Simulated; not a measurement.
All numbers below come from DFT, PBE, PAW with the program's default frozen-core files, scalar-relativistic.

Fixed geometries (conventional cell, sites, source; prototypes and MP cells may be hypothetical) and settings:

GaAs: F-43m, a = 5.65 Å, b = 5.65 Å, c = 5.65 Å, α = 90.00°, β = 90.00°, γ = 90.00°; Ga 4a (0.000 0.000 0.000), As 4c (0.250 0.250 0.250); COD 9008845, reported; 11×11×11 k mesh, smearing 0.05 eV, no spin
InAs: F-43m, a = 6.05 Å, b = 6.05 Å, c = 6.05 Å, α = 90.00°, β = 90.00°, γ = 90.00°; In 4a (0.000 0.000 0.000), As 4c (0.250 0.250 0.250); COD 1537448, reported, may be off; 10×10×10 k mesh, smearing 0.08 eV, no spin
CrAs: F-43m, a = 5.64 Å, b = 5.64 Å, c = 5.64 Å, α = 90.00°, β = 90.00°, γ = 90.00°; Cr 4a (0.000 0.000 0.000), As 4d (0.250 0.250 0.750); zincblende type, relaxed by us; 10×10×10 k mesh, smearing 0.05 eV, cell moment 3.0 μB from parallel starts
BAs: F-43m, a = 4.78 Å, b = 4.78 Å, c = 4.78 Å, α = 90.00°, β = 90.00°, γ = 90.00°; B 4a (0.000 0.000 0.000), As 4c (0.250 0.250 0.250); COD 9008833, reported; 15×15×15 k mesh, smearing 0.03 eV, no spin
AlAs: F-43m, a = 5.66 Å, b = 5.66 Å, c = 5.66 Å, α = 90.00°, β = 90.00°, γ = 90.00°; Al 4a (0.000 0.000 0.000), As 4c (0.250 0.250 0.250); COD 1540257, reported; 11×11×11 k mesh, smearing 0.05 eV, no spin
LaAs: F-43m, a = 6.81 Å, b = 6.81 Å, c = 6.81 Å, α = 90.00°, β = 90.00°, γ = 90.00°; La 4a (0.000 0.000 0.000), As 4d (0.250 0.250 0.750); zincblende type, relaxed by us; 10×10×10 k mesh, smearing 0.03 eV, no spin

Semilocal functionals give too small gaps and can close them; gaps under 0.4 eV may also close off the mesh.

Spin–orbit coupling is left out, though it moves levels of the heavy atoms by tenths of an eV or more.

The table gives the Bader charge on As.

```csv
compound,charge,gap
GaAs (F-43m),-0.68 e,0.52 eV
InAs (F-43m),-0.74 e,none
CrAs (F-43m),-0.88 e,none
BAs (F-43m),-0.13 e,1.18 eV
AlAs (F-43m),-1.98 e,1.45 eV
LaAs (F-43m),-1.58 e,1.45 eV
```

Timing: 6 timed runs behind this (inputs of 2 atoms) needed 19 to 32 s of wall time each (median 28 s), on one thread of Arm Neoverse V1 or Arm Neoverse V2 (where recorded). Launch command of the longest: `dft run input.yaml --threads 1 --pin off --max-ram 3072MiB --backend cpu --events-out ev --progress --plain --runs-dir out`. Some hosts were shared with other jobs. The program was a development build.
